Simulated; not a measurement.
Runs of the program on Nb2AsC. Symmetry: P6_3/mmc, No. 194, hexagonal system. The conventional cell has a = 3.357 Å, b = 3.357 Å, c = 11.932 Å, α = 90.00°, β = 90.00°, γ = 120.00°. Around Nb (site symmetry 3m) lie 3 C at 2.24 Å. As (site symmetry -6m2) is surrounded by 6 Nb at 2.68 Å. C (site symmetry -3m) has 6 Nb at 2.24 Å as nearest neighbours. The cell comes from a database or a generator and needn't be the stable form of this composition.

```csv
task,level,cell,cutoff (eV),points for each segment of the path,gap on the mesh (eV),pressure (GPa),relaxed volume (Å³/atom),largest force (eV/Å)
relaxation of cell and atoms,LDA,relaxed,420,-,none,0.0,13.80,-
band structure,LDA,as given,420,10,none,-11.5,-,(b)
relaxation of cell and atoms,r2SCAN,relaxed,500,-,none,0.0,14.38,-
band structure,r2SCAN,as given,500,10,none,-2.9,-,(a)
```

Alike in all rows: potentials or basis built-in PAW; no spin polarisation; k mesh 9 × 9 × 3; smearing fermi-dirac 0.05 eV.

Problem. Estimate the missing entries.

Solution. (a) 0.26; (b) 0.43.

Caveats: the PAW data sets come from PBE, with cores solved anew for the run's functional, which leaves a small shift of forces and pressure; the plane-wave basis is chosen anew once the cell has moved, so the energies of steps on either side of that aren't comparable (some runs).

A k mesh can miss the band edges, and the runs leave out spin-orbit coupling on As, Nb.

A gap of «none» marks a metal or a gap under the smearing width.

Wall times with 8 atoms in the input: LDA band structure, 16 s; r2SCAN band structure, 30 s; LDA cell relaxation, 35 s; r2SCAN cell relaxation, 55 s. They ran on 4 threads of Intel Xeon at 2.5 GHz (Skylake/Cascade Lake). Launch command: `dft run input.yaml --threads 4 --pin off --max-ram 11264MiB --backend cpu --events-out ev --progress --plain --runs-dir out`. This isn't a like-for-like benchmark. The hosts were shared, and the program was a development build.
